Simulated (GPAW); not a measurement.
Runs of GPAW 26.7.0 on Bi. The structure is cubic, space group Im-3m (No. 229). The conventional cell has a = 3.963 Å, b = 3.963 Å, c = 3.963 Å, α = 90.00°, β = 90.00°, γ = 90.00°. Bi (site symmetry m-3m) has 8 Bi at 3.43 Å as nearest neighbours. This isn't the form of Bi at room conditions, which is rhombohedral.

```tsv
task	level	potentials or basis	cell	k mesh	cutoff (eV)	maxiter	convergence	eigensolver	optimizer	fmax	gap on the mesh (eV)	pressure (GPa)	relaxed volume (Å³/atom)
single point	PBEsol	PAW data sets generated in the run's folder for this functional, pw	as given	9 × 9 × 9	600	150	-	-	-	-	none	-2.1	-
single point	r2SCAN	GPAW PAW data sets (gpaw-data 1.2.1), pw	as given	8 × 8 × 8	450	120	default	-	-	-	none	-0.6	-
relaxation of cell and atoms	BLYP+D4	PAW data sets generated in the run's folder for this functional, pw	relaxed	9 × 9 × 9	600	150	density=1e-05 forces=0.0001	davidson	LBFGS	0.02 eV/Å	none	0.0	(a)
relaxation of cell and atoms	LDA	the program's PAW data sets (release 1.2.1) made for this functional, pw	relaxed	9 × 9 × 9	600	150	density=1e-05 forces=0.0001	-	BFGS	0.02 eV/Å	none	0.0	29.27
relaxation of cell and atoms	PBEsol+D3	PAW data sets generated in the run's folder for this functional, pw	relaxed	9 × 9 × 9	600	150	density=1e-05 forces=0.0001	-	BFGS	0.02 eV/Å	none	0.1	29.27
```

Alike in all rows: no spin polarisation; smearing fermi-dirac 0.05 eV.

Problem. Estimate the missing entries.

Solution. (a) 31.12.

Caveats: spin-orbit coupling is left out, which moves the levels of the heavy elements; the real-space grid changes only in steps as the cell moves (some runs); pairwise dispersion overbinds metals, which lowers pressure and volume (some runs); the cutoff is short for stress and forces, so pressures can be off by a GPa or more (some runs); the PAW data sets were made with another functional, which shifts forces and pressure a little (some runs).

A k mesh can miss the band edges, and the runs leave out spin-orbit coupling on Bi.

A gap of «none» marks a metal or a gap under the smearing width.

Not every run made on this cell is shown here.

Wall time of the runs: PBEsol single point, 6.9 s; BLYP+D4 cell relaxation, 13 s; r2SCAN single point, 22 s; LDA cell relaxation, 27 s; PBEsol+D3 cell relaxation, 32 s. They ran on one thread of various Arm Neoverse and Intel Xeon processors. The times give a sense of scale, and aren't a controlled comparison. The hosts were shared with other jobs.
